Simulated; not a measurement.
A plane-wave DFT run (scalar-relativistic PAW potentials unless the input names others): input and command.

```yaml
crystal:
  lattice:
    - [-2.0009678431, 2.0009678431, 6.1956056272]
    - [2.0009678431, -2.0009678431, 6.1956056272]
    - [2.0009678431, 2.0009678431, -6.1956056272]
  atoms:
    - { symbol: Ba, position: [0.0, 0.0, 0.0] }
    - { symbol: Co, position: [0.75, 0.25, 0.5], spin: 0.52 }
    - { symbol: Co, position: [0.25, 0.75, 0.5], spin: 0.52 }
    - { symbol: As, position: [0.6534005032, 0.6534005032, 0.0] }
    - { symbol: As, position: [0.3465994968, 0.3465994968, 0.0] }
basis:
  ecutwfc: "120 eV"
kpoints:
  mp_grid: { grid: [12, 12, 12] }
hamiltonian:
  xc: pbe
scf:
  occupations: { method: gaussian, width: 0.1 }
  max_iter: 100
output:
  forces: true
  eigenvalues: true
  stress: true
magnetization:
  spin_polarized: true
```

```bash
dft run input.yaml --threads 2 --pin off --max-ram 5120MiB --backend cpu --events-out ev --progress --plain --runs-dir out
```

Abridged log:
```
Basis set: ecut = 120 eV, 287 PW (Γ), FFT grids on a1+a3, a2+a3, a3, exchange–correlation on 30×30×50 points (8 copies of the dense FFT grid, shifted against one another)
Bands: 46, of which v1, the nominal top of the filled ones, is band 37 counted from 1 (36 counted from 0)
Symmetry: 16 space group operations
k-points: 163 of 1728
SCF iter   1: F=—  HF=-25542.954534 eV  |F-HF|=—  |Δ(HF+E_count)|=         —  Δρ=5.97e-1 (↑5.97e-1 ↓5.43e-1) dr2=7.30e2  dr2_m=7.16e-1  M=0.370 μB ∫|m|=0.447 μB  β_m=0.30  ethr=3.10e-3  ⟨swp⟩=7.3  Hψ=59668  notcnv=0
Mixer restart at iter 1: flushing history
spin=Collinear: Kerker preconditioning applied to the charge; magnetization (m = ρ↑ − ρ↓) channel mixes plain (no charge-response kernel on spin).
SCF iter   2: F=—  HF=-25316.135658 eV  |F-HF|=—  |Δ(HF+E_count)|=    2.27e2  Δρ=3.57e-1 (↑3.57e-1 ↓3.16e-1) dr2=2.66e2  dr2_m=4.28e-1  M=0.175 μB ∫|m|=0.212 μB  β_m=0.50  ethr=3.10e-3  ⟨swp⟩=4.2  Hψ=40880  notcnv=0  defer=747
SCF iter   3: F=—  HF=-25188.988988 eV  |F-HF|=—  |Δ(HF+E_count)|=    1.27e2  Δρ=5.70e-2 (↑4.44e-2 ↓5.70e-2) dr2=1.08e1  dr2_m=4.92e-2  M=0.017 μB ∫|m|=0.021 μB  β_m=0.75  ethr=3.10e-3  ⟨swp⟩=4.6  Hψ=48925  notcnv=0  defer=816
SCF iter   4: F=—  HF=-25218.918421 eV  |F-HF|=—  |Δ(HF+E_count)|=    2.99e1  Δρ=5.63e-2 (↑5.13e-2 ↓5.63e-2) dr2=1.68e1  dr2_m=6.58e-3  M=0.005 μB ∫|m|=0.011 μB  β_m=0.88  ethr=3.10e-3  ⟨swp⟩=2.5  Hψ=31969  notcnv=0  defer=901
SCF iter   5: F=—  HF=-25222.978315 eV  |F-HF|=—  |Δ(HF+E_count)|=    4.06e0  Δρ=1.42e-2 (↑1.40e-2 ↓1.42e-2) dr2=2.24e0  dr2_m=2.73e-4  M=-0.002 μB ∫|m|=0.003 μB  β_m=0.94  ethr=3.10e-3  ⟨swp⟩=3.2  Hψ=26561  notcnv=0  defer=903
SCF iter   6: F=—  HF=-25222.522735 eV  |F-HF|=—  |Δ(HF+E_count)|=   4.56e-1  Δρ=5.39e-3 (↑5.39e-3 ↓5.25e-3) dr2=4.96e-1  dr2_m=6.23e-5  M=-0.002 μB ∫|m|=0.004 μB  β_m=0.97  ethr=3.02e-3  ⟨swp⟩=2.2  Hψ=19739  notcnv=0  defer=831
SCF iter   7: F=—  HF=-25222.415185 eV  |F-HF|=—  |Δ(HF+E_count)|=   1.08e-1  Δρ=3.99e-3 (↑3.96e-3 ↓3.99e-3) dr2=1.69e-1  dr2_m=2.85e-5  M= 0.000 μB ∫|m|=0.004 μB  β_m=0.98  ethr=6.71e-4  ⟨swp⟩=2.1  Hψ=19376  notcnv=0  defer=855
SCF iter   8: F=—  HF=-25222.405183 eV  |F-HF|=—  |Δ(HF+E_count)|=   1.00e-2  Δρ=1.74e-3 (↑1.71e-3 ↓1.74e-3) dr2=4.44e-2  dr2_m=3.15e-6  M=0.001 μB ∫|m|=0.002 μB  β_m=0.99  ethr=2.28e-4  ⟨swp⟩=2.0  Hψ=19295  notcnv=0  defer=854
SCF iter   9: F=—  HF=-25222.396402 eV  |F-HF|=—  |Δ(HF+E_count)|=   8.78e-3  Δρ=7.55e-4 (↑7.54e-4 ↓7.55e-4) dr2=5.51e-3  dr2_m=9.53e-7  M=0.001 μB ∫|m|=0.001 μB  β_m=1.00  ethr=6.00e-5  ⟨swp⟩=1.5  Hψ=17829  notcnv=0  defer=849
SCF iter  10: F=—  HF=-25222.396163 eV  |F-HF|=—  |Δ(HF+E_count)|=   2.39e-4  Δρ=1.54e-4 (↑1.54e-4 ↓1.52e-4) dr2=2.06e-4  dr2_m=2.40e-8  M= 0.000 μB ∫|m|=0.001 μB  β_m=1.00  ethr=7.45e-6  ⟨swp⟩=2.0  Hψ=20914  notcnv=0  defer=852
SCF iter  11: F=—  HF=-25222.396165 eV  |F-HF|=—  |Δ(HF+E_count)|=   2.06e-6  Δρ=7.97e-5 (↑7.93e-5 ↓7.97e-5) dr2=3.34e-5  dr2_m=2.45e-9  M=-0.001 μB ∫|m|=0.001 μB  β_m=1.00  ethr=2.79e-7  ⟨swp⟩=2.0  Hψ=20409  notcnv=0  defer=852
SCF iter  12: F=—  HF=-25222.391688 eV  |F-HF|=—  |Δ(HF+E_count)|=   4.48e-3  Δρ=5.18e-5 (↑4.83e-5 ↓5.18e-5) dr2=9.96e-6  dr2_m=1.83e-8  M=-0.001 μB ∫|m|=0.001 μB  β_m=1.00  ethr=4.51e-8  ⟨swp⟩=2.0  Hψ=27287  notcnv=0  defer=852
SCF iter  13: F=—  HF=-25222.391689 eV  |F-HF|=—  |Δ(HF+E_count)|=   1.76e-6  Δρ=2.10e-5 (↑2.02e-5 ↓2.10e-5) dr2=2.03e-6  dr2_m=4.11e-9  M= 0.000 μB ∫|m|=0.000 μB  β_m=1.00  ethr=1.35e-8  ⟨swp⟩=1.8  Hψ=15658  notcnv=0  defer=852
SCF iter  14: F=—  HF=-25222.391690 eV  |F-HF|=—  |Δ(HF+E_count)|=   2.74e-7  Δρ=2.94e-6 (↑2.78e-6 ↓2.94e-6) dr2=3.64e-8  dr2_m=9.73e-10  M= 0.000 μB ∫|m|=0.000 μB  β_m=1.00  ethr=2.75e-9  ⟨swp⟩=2.0  Hψ=17751  notcnv=0  defer=852
SCF iter  15: F=—  HF=-25222.391690 eV  |F-HF|=—  |Δ(HF+E_count)|=   1.96e-8  Δρ=1.00e-6 (↑1.00e-6 ↓9.13e-7) dr2=3.05e-9  dr2_m=2.25e-10  M= 0.000 μB ∫|m|=0.000 μB  β_m=1.00  ethr=4.91e-11  ⟨swp⟩=2.0  Hψ=21081  notcnv=0  defer=852
SCF iter  16: F=-25222.391690 eV  HF=-25222.391690 eV  |F-HF|=4.37e-11  |Δ(HF+E_count)|=   2.31e-9  Δρ=3.00e-7 (↑2.69e-7 ↓3.00e-7) dr2=1.16e-10  dr2_m=4.33e-11  M= 0.000 μB ∫|m|=0.000 μB  ethr=4.12e-12  ⟨swp⟩=6.6  Hψ=50608  notcnv=0
SCF 1 converged in 16 iterations: F = -25222.391690 eV  dr2 = 1.16e-10
WARN: the starting moments were not kept: the SCF closed with an absolute magnetisation of 4.9e-5 μB, where they sum to 1.04 μB in size (2 sites). That is at most 0.1 of that sum. Measured as dr2_m measures the in/out step, that magnetisation stands 1.6e-10 eV from none, at or under the dr2_threshold of 1.0e-7 eV: it is no larger than a step whose dr2_m would equal this threshold. The system may hold no moment; this SCF shows only that its start led to no more than that. To try another start: raise the starting moments (crystal.atoms[].spin, magnetization.per_species, magnetization.initial_mag ...
SCF converged after 16 iterations
Magnetization:  0.0000 μB (37.0000 up, 37.0000 down)
Absolute magnetization: 0.0000 μB (∫|ρ↑−ρ↓|, with the PAW one-centre terms)
Spin contamination: 0.0000 ħ² per cell (⟨S²⟩ above its minimum at these occupations)
Per-site moments (μB) at R_I (Å): [(-1.77872086e-6, 1.40618665), (-1.15767190e-6, 0.96181032), (-1.15767190e-6, 0.96181032), (-1.01023111e-5, 0.96181032), (-1.01023111e-5, 0.96181032)]
Free energy (F): -25222.391690 eV
Harris-Foulkes:  -25222.391690 eV  (|F-HF|=4.37e-11)
Internal energy: -25222.368407 eV  (E = F + TS)
E sigma→0 (E₀):  -25222.380048 eV
Entropy (-TS):   -0.023283 eV (-4.657 meV/atom)
Fermi energy:    11.127205 eV
--- Forces (eV/Å), atoms counted from 1 ---
  atom   1  Ba     0.00000000     0.00000000     0.00000000
  atom   2  Co     0.00000000     0.00000000     0.00000000
  atom   3  Co     0.00000000     0.00000000     0.00000000
  atom   4  As     0.00000000     0.00000000    -6.64477429
  atom   5  As     0.00000000     0.00000000     6.64477429
--- Stress (GPa, compression-positive) ---
      -39.750324       0.000000       0.000000
        0.000000     -39.750324       0.000000
        0.000000       0.000000     -24.443410
  P = ⅓ Tr σ = -34.6480 GPa (-346.480 kbar)
```

Question: What is wrong with this input?

Answer: The fault is a cutoff far too low (basis.ecutwfc: 420 → "120 eV", the first being the value of the sound run). Setting it back cures it. The log, from which this was withheld above, says: «Warning: basis.ecutwfc = 120 eV is below the records' recommended 420 eV, and the density's cutoff is lower with it unless basis.ecutrho_ratio is high enough to keep the records' density cutoff: compare with a run at a higher cutoff» The run converged all the same, with an energy at zero smearing 139.0 eV/atom above the reference's, pressure -34.65 GPa, largest force 6.645 eV/Å, no gap on the mesh, so convergence alone doesn't show that an input is right. A reference run on usual settings, whose relaxation ended at this geometry, converged, and the end of its own relaxation has pressure -0.10 GPa, largest force 0.001 eV/Å, no gap on the mesh.

Time: 18 s on 2 threads of Arm Neoverse V1 (shared host), peak memory 0.52 GiB.